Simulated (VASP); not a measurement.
Runs of VASP 6.6.1 on TlCl. Symmetry: R3m, No. 160, trigonal system. The conventional cell has a = 5.422 Å, b = 5.422 Å, c = 6.641 Å, α = 90.00°, β = 90.00°, γ = 120.00°. Tl (site symmetry 3m) has 8 Cl at 3.25 to 3.40 Å as nearest neighbours. Around Cl (site symmetry 3m) lie 8 Tl at 3.25 to 3.40 Å. 

| cell | gap on the mesh (eV) | pressure (GPa) | largest force (eV/Å) |
| --- | --- | --- | --- |
| all Cl atoms moved +0.075 Å, as atom 2 towards its neighbour atom 1 (Tl) at 3.320 Å | 2.09 | 0.4 | 0.03 |
| all Cl atoms moved +0.062 Å, as atom 2 towards its neighbour atom 1 (Tl) at 3.320 Å | 2.09 | 0.4 | (a) |
| all Cl atoms moved +0.025 Å, as atom 2 towards its neighbour atom 1 (Tl) at 3.320 Å | 2.08 | 0.4 | 0.01 |
| all Cl atoms moved +0.087 Å, as atom 2 towards its neighbour atom 1 (Tl) at 3.320 Å | 2.09 | 0.3 | 0.03 |

Alike in all rows: task single point; level PBE+D3(BJ); potentials or basis VASP PAW PBE potentials, release 64 (Tl_d, Cl); no spin polarisation; k mesh 8 × 8 × 8; cutoff (eV) 520; smearing gaussian 0.05 eV.

Problem. Estimate the missing entries.

Solution. (a) 0.02.

Caveats: spin-orbit coupling is left out, which as a rule narrows the gap of such compounds by several tenths of an eV.

A k mesh can miss the band edges, and the runs leave out spin-orbit coupling on Tl.

Run times: 4 timed runs behind this (PBE+D3(BJ) single point; inputs of 2 atoms) needed 33 to 46 s of wall time each, on one MPI rank of Intel Xeon Platinum 8488C (Sapphire Rapids). Launch command: `mpirun -np 1 vasp_std > vasp.out`. The hosts were shared, so the times are rough.
